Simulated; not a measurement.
AlBiO3 (R3c) from a database structure was put through the program (plane waves). The geometry is the r2SCAN minimum.

The cell given to it:
```xyz
10
Lattice="2.6862 1.5509 4.4522 -2.6862 1.5509 4.4522 0.0000 -3.1017 4.4522" Properties=species:S:1:pos:R:3 pbc="T T T"
Al    0.0000    0.0000    3.7189
Al    0.0000    0.0000   10.3972
Bi    0.0000    0.0000    0.0342
Bi    0.0000    0.0000    6.7125
O     1.2885   -2.1279    7.2238
O    -1.1986   -0.9219    4.9977
O     1.1986    2.1798    7.2238
O    -0.1991    1.4989    4.9977
O     1.3977   -0.5770    4.9977
O    -2.4871   -0.0519    7.2238
```

Main lines of the log:
```
scf.n_extra_bands = 6 over 36 filled bands (N_el = 72.0): the run solves 42 bands
Pseudopotential: Al, paw, valence charge 3, recommended cutoff 420 eV
Pseudopotential: Bi, paw, valence charge 15, recommended cutoff 420 eV
Pseudopotential: O, paw, valence charge 6, recommended cutoff 420 eV
Crystal: 10 atoms, lattice volume = 111.285 Å³
Basis set: ecut = 420 eV, 2151 PW (Γ)
Bands: 42, of which v1, the nominal top of the filled ones, is band 36 counted from 1 (35 counted from 0)
Symmetry: 6 space group operations
Space group: R3c (ITA 161)
k-points: 13 of 64 (time reversal used)
[warm-up without exact exchange]
SCF 1 stopped early in 2 iterations: F = -29278.306679 eV  dr2 = 1.98e-4
[exact exchange on]
SCF 2 stopped early in 6 iterations: F = -29279.912984 eV  dr2 = 5.64e-6
hybrid outer 1: dexx = +4.422e-2 eV, tail = 9.74e-5 eV
SCF 3 converged in 5 iterations: F = -29279.912566 eV  dr2 = 2.79e-10
hybrid outer 2: dexx = +1.401e-6 eV, tail = 2.83e-8 eV, Δε = 2.85e-3 eV, ΔF = 2.29e-3 eV/Å
hybrid SCF converged: 2 outer / 11 inner (+2 warm-up)
Free energy (F): -29279.912566 eV
Fermi energy:    9.395033 eV
--- Per-component energies (eV) ---
  E_band       = -166.237012
  E_kinetic    = 1724.347971
  E_local      = -4296.625914
  E_nonlocal   = 1431.980683
  E_hartree    = 1430.943592
  E_xc         = -644.742787
  E_vxc        = -714.284317
  E_exx        = -225.912640
  E_paw        = -23178.610360
  E_vpaw       = -721.731183
  E_ewald      = -5521.445435
  E_core_change = 0.138215
--- Forces (eV/Å), atoms counted from 1 ---
  atom   1  Al      0.00000      0.00000    -0.00010
  atom   2  Al      0.00000      0.00000    -0.00010
  atom   3  Bi      0.00000      0.00000    -0.26209
  atom   4  Bi      0.00000      0.00000    -0.26209
  atom   5  O       0.04814      0.04032      0.08737
  atom   6  O       0.05898      0.02153      0.08737
  atom   7  O     -0.05898      0.02153      0.08737
  atom   8  O     -0.01085    -0.06185      0.08737
  atom   9  O     -0.04814      0.04032      0.08737
  atom  10  O       0.01085    -0.06185      0.08737
--- Stress (GPa, compression-positive) ---
       -1.471732       0.000000       0.000000
        0.000000      -1.471732       0.000000
        0.000000       0.000000      -1.850556
  P = ⅓ Tr σ = -1.5980 GPa (-15.980 kbar)
--- Band table (eV; the first three rows and the last of 13) ---
  k-point 0: bands = […, 8.0030, 8.0030, 8.1471, 8.9065, 8.9065, 9.1385, 17.7438, 17.7438, 18.4873, 18.4873, …]
  k-point 1: bands = […, 8.0087, 8.1373, 8.1638, 8.6276, 8.7060, 9.1839, 16.5041, 16.7751, 17.6120, 17.9952, …]
  k-point 2: bands = […, 8.1244, 8.1244, 8.2894, 8.2894, 8.8484, 8.8484, 15.1734, 15.1734, 17.4713, 17.4713, …]
  k-point 12: bands = […, 8.1958, 8.1958, 8.1958, 8.1958, 9.0787, 9.0787, 15.1836, 15.1836, 17.6374, 17.6374, …]
```

bands.tsv, columns around the gap (it counts bands from 0):
```tsv
# k_distance	band_31	band_32	band_33	band_34	band_35	band_36	band_37	band_38	band_39
# fermi_ev = 9.395033
# [0, 0, 0] at k_distance = 0.000000
# [-0.5, -0.5, -0.5] at k_distance = 0.705628
# [-0.5, -0.2475595807, -0.7524404193] at k_distance = 1.296105
# [-0.2475595807, 0.2475595807, -0.5] at k_distance = 1.869428
# [0, 0, -0.5] at k_distance = 2.448488
# [0, 0.3737797903, -0.3737797903] at k_distance = 2.951615
# [-0.3737797903, 0, -0.6262202097] at k_distance = 3.449756
# [-0.5, 0, -0.5] at k_distance = 3.744995
# [0.104167, 0.40625, 0.40625] at k_distance = 4.821957
# [0, 0.5, 0.5] at k_distance = 5.092097
# levels_relative_to = fermi_ev
0.000	-1.392	-1.248	-0.489	-0.489	-0.257	8.349	8.349	9.092	9.092
0.706	-1.199	-1.199	-1.199	-0.316	-0.316	5.789	5.789	8.242	8.242
1.296	-1.777	-1.247	-1.247	-0.273	-0.273	6.053	6.053	7.542	7.542
1.869	-1.777	-1.247	-1.247	-0.273	-0.273	6.053	6.053	7.542	7.542
2.448	-1.271	-1.106	-1.106	-0.547	-0.547	5.778	5.778	8.076	8.076
2.952	-1.629	-1.322	-0.844	-0.491	-0.236	5.492	6.587	7.296	7.500
3.450	-1.629	-1.322	-0.844	-0.491	-0.236	5.492	6.587	7.296	7.500
3.745	-1.489	-1.304	-0.788	-0.675	0.000	4.829	6.983	7.230	7.597
4.822	-1.676	-1.499	-0.995	-0.841	-0.029	5.654	7.262	7.506	7.896
5.092	-1.489	-1.304	-0.788	-0.675	0.000	4.829	6.983	7.230	7.597
```
In order the rows are Γ, T, H₂, H₀, L, S₀, S₂, F, (0.104, 0.406, 0.406), F.

Task: Write the input file that gave this output.

Result:
```yaml
crystal:
  # lattice and atoms as above
kpoints:
  mp_grid: { grid: [4, 4, 4] }
  band_path:
    path:
      - [0.0, 0.0, 0.0]
      - [-0.5, -0.5, -0.5]
      - [-0.5, -0.2475595807, -0.7524404193]
      - [-0.2475595807, 0.2475595807, -0.5]
      - [0.0, 0.0, -0.5]
      - [0.0, 0.3737797903, -0.3737797903]
      - [-0.3737797903, 0.0, -0.6262202097]
      - [-0.5, 0.0, -0.5]
      - [0.104167, 0.40625, 0.40625]
      - [0.0, 0.5, 0.5]
    npoints: 1
hamiltonian:
  xc: pbe0
scf:
  occupations: { method: fixed }
  n_extra_bands: 6
output:
  forces: true
  stress: true
  eigenvalues: true
```
The exchange loop and the term E_exx show exact exchange. A single point prints forces and stress when the output block asks for them. Close relatives of this functional can't be ruled out from these lines alone. Keys that aren't typed take their defaults; thresholds and the kind of smearing can't be read off these lines.

Command: `dft run input.yaml --threads 4 --pin off --max-ram 6451MiB --backend cpu --events-out ev --progress --plain --runs-dir out`.

Task: It ran on 4 threads of Intel(R) Xeon(R) Processor @ 2.50GHz (Skylake/Cascade Lake), on a shared host. About how long did it take, and what peak of host memory did it reach?

Result: About 5.4 min, with a peak of 2 GiB.

Calculated for a static, non-magnetic cell.

No spin-orbit coupling is included; it can move band edges with weight on the heavy atoms by tenths of an eV.

The program warns that its thresholds are loose for a hybrid's stress.

The meshes of the hybrids are coarse, so their gaps aren't converged to the digits shown.
